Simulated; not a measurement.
## How much do the gradients of SiC with indium replacing C depend on the method?

Cell: a supercell of SiC (zinc blende type, F-43m) built from a computed structure from the Materials Project (it need not be an observed phase), with the ions relaxed around the defect (PBE).

Space group F-43m (No. 216); a = 13.0620 Å.

| site | Wyckoff | site symmetry | x | y | z |
| --- | --- | --- | --- | --- | --- |
| Si1 | 4d | -43m | 0.2500 | 0.7500 | 0.2500 |
| Si2 | 48h | ..m | 0.4165 | 0.7498 | 0.4165 |
| Si5 | 16e | .3m | 0.5835 | 0.5835 | 0.4165 |
| Si9 | 16e | .3m | 0.8993 | 0.3993 | 0.6007 |
| Si15 | 24g | 2.mm | 0.7500 | 0.4169 | 0.7500 |
| In | 4a | -43m | 0.0000 | 0.0000 | 0.0000 |
| C29 | 48h | ..m | 0.1705 | 0.9986 | 0.1705 |
| C32 | 16e | .3m | 0.3333 | 0.8333 | 0.1667 |
| C36 | 16e | .3m | 0.6665 | 0.6665 | 0.3335 |
| C42 | 24f | 2.mm | 0.5000 | 0.6668 | 0.5000 |

One atom of each set is listed; the run and its k-mesh use a cell of 54 atoms with edges of 9.24, 9.24, 9.24 Å.

First run. Level of theory: DFT, PBE, plane waves and PAW, scalar-relativistic, 420 eV cutoff, Γ-centred 3×3×3 k-points, Fermi–Dirac smearing 0.01 eV, cell charge -1.

| site | V_zz (10²¹ V/m²) | η |
| --- | --- | --- |
| Si2 | 0.20 | 0.39 |
| Si5 | -0.22 | 0.00 |
| Si9 | -2.78 | 0.00 |
| Si15 | -1.38 | 0.38 |
| In | 0.00 | – |
| C29 | -1.02 | 0.72 |
| C32 | 0.090 | 0.00 |
| C36 | -0.090 | 0.00 |
| C42 | 0.065 | 0.14 |

Second run. The same atoms and settings, except that the functional is r2SCAN and the cutoff is 500 eV.

Question: What does the second run give?

Answer: 

| site | V_zz | η | change of V_zz |
| --- | --- | --- | --- |
| Si2 | 0.22 | 0.09 | +0.02 |
| Si5 | -0.21 | 0.00 | +0.01 |
| Si9 | -3.20 | 0.00 | -0.42 |
| Si15 | -1.43 | 0.36 | -0.05 |
| In | 0.00 | – | 0.00 |
| C29 | -1.09 | 0.73 | -0.07 |
| C32 | 0.11 | 0.00 | +0.02 |
| C36 | -0.066 | 0.00 | +0.02 |
| C42 | 0.064 | 0.07 | 0.00 |

The largest change of V_zz is on Si9, from -2.78 to -3.20. In per cent, |V_zz| changes by +15 on Si (all sites that start above 2). Where |V_zz| stays above 0.1, η moves most on Si2, from 0.39 to 0.09. Other sites without a gradient aren't listed.

The run isn't spin-polarised, and a state with spin may lie lower. The defect repeats with the cell of 54 atoms, so it feels its images: sites between two images don't show the values beside a lone defect, and zeros or small values of η there can come from the images' arrangement. The relaxation keeps the site symmetry -43m of the start, so the impurity can't leave its site; a distortion that would localise the partly filled state isn't explored. A uniform background compensates the cell's charge. The defect cell has no gap above 0.1 eV on its mesh, so the values can hang on the smearing and the k-mesh. Without spin–orbit coupling (the program notes it for In) the gradients can shift by some per cent, and by up to a factor of two, as the program warns.
For the first run: The cell keeps the host's lattice, where the PBE pressure is 11 GPa (in a charged cell this depends on the convention for the mean potential).
For the second run: The cell keeps the host's lattice, where the r2SCAN pressure is 8 GPa (in a charged cell this depends on the convention for the mean potential).

Time and hardware: of two timed runs behind this (inputs of 54 atoms), the shorter took 51 s of wall time and the longer 76 s, on one thread of AMD EPYC 9R45 (Zen 5). Launch command: `dft run input.yaml --threads 1 --pin off --max-ram 3072MiB --backend cpu --events-out ev --progress --plain --runs-dir out`. The machines were shared, so the times are rough. The program was a development build.
